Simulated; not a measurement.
# Notes on KYS$_{2}$

```
CELL_PARAMETERS angstrom
3.99471 0.00000 0.00000
-1.99736 3.45952 0.00000
0.00000 -2.30635 7.24590
ATOMIC_POSITIONS crystal
Y 0.50000 0.00000 0.50000
K 0.00000 0.00000 0.00000
S 0.23444 0.46888 0.70332
S 0.76556 0.53112 0.29668
```

The numbers come from plane-wave PAW DFT: PBE, no spin polarisation, 420 eV, 8×8×8 Γ-centred k points, fermi-dirac occupations (width 0.1 eV). Nothing was relaxed.

Which atom feels the largest force, and which way?

The largest is on S3 (and as large on other atoms): 0.14 eV/Å, components (0.00, 0.00, 0.14). It makes 123° with the line to a nearest neighbour, Y1 at 2.74 Å.

Metal or insulator? Give the gap.

The gap is 2.29 eV, indirect (the least direct gap found is 2.98 eV).

Which element gives electrons and which takes them?

Bader charges in e: K +0.78, Y +1.95, S -1.37. In the mean Y gives up most and S takes most.

Describe some of the short contacts.

Y–S at 2.74 Å: least valence density 0.29 e/Å³ and ELF 0.22 there. K–S at 3.15 Å: least valence density 0.09 e/Å³ and ELF 0.06 there, a closed-shell (ionic or weak) contact. Both are smooth PAW fields, read partly inside the augmentation spheres.

What is the character of the valence top and the conduction bottom?

Within 0.7 eV of the edges, the states project mainly on S p (94 %) below the gap and on Y d (74 %) above it.

Origin: a database entry at a rescaled volume.

Time and hardware: the run behind this (4 atoms in its input) took 27 s of wall time on one thread (processor not recorded). The program was a development build.
